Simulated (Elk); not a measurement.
ZnSe (Stilleite):

```
Se Zn
1.0
     0.00000    2.83380    2.83380
     2.83380    0.00000    2.83380
     2.83380    2.83380    0.00000
Se Zn
1 1
Cartesian
  4.2507 4.2507 4.2507
  0.0000 0.0000 0.0000
```

Base run:

| Item | Value |
| --- | --- |
| Program | Elk 11.2.3 (patched build) |
| Functional | LDA |
| Potentials or basis | APW+lo |
| rgkmax | 8 |
| k mesh | 8 × 8 × 8 |
| Occupations | fermi-dirac, width 0.05 eV |
| Spin | spin-orbit coupling, no magnetisation |

Its results: band gap on the k mesh 0.90 eV, direct.

Q: The run is repeated on the same cell with these changes: spin from spin-orbit coupling, no magnetisation to no spin polarisation. What comes out?

A: Band gap on the k mesh 1.03 eV, direct.

Spin-orbit coupling splits the band edges, which narrows the gap.

Caveats: some core charge leaks from the spheres; spin-orbit coupling enters by a second variation, which tends to give splittings of heavy p shells too low and no reliable volumes (some runs).

Wall times with 2 atoms in the input: LDA band structure, 14 s; LDA band structure with spin-orbit coupling, 86 s. They ran on 4 threads of Arm Neoverse V2. Launch command: `OMP_NUM_THREADS=4 elk`. Each time covers all that its run computed. The hosts were shared, so the times are rough.
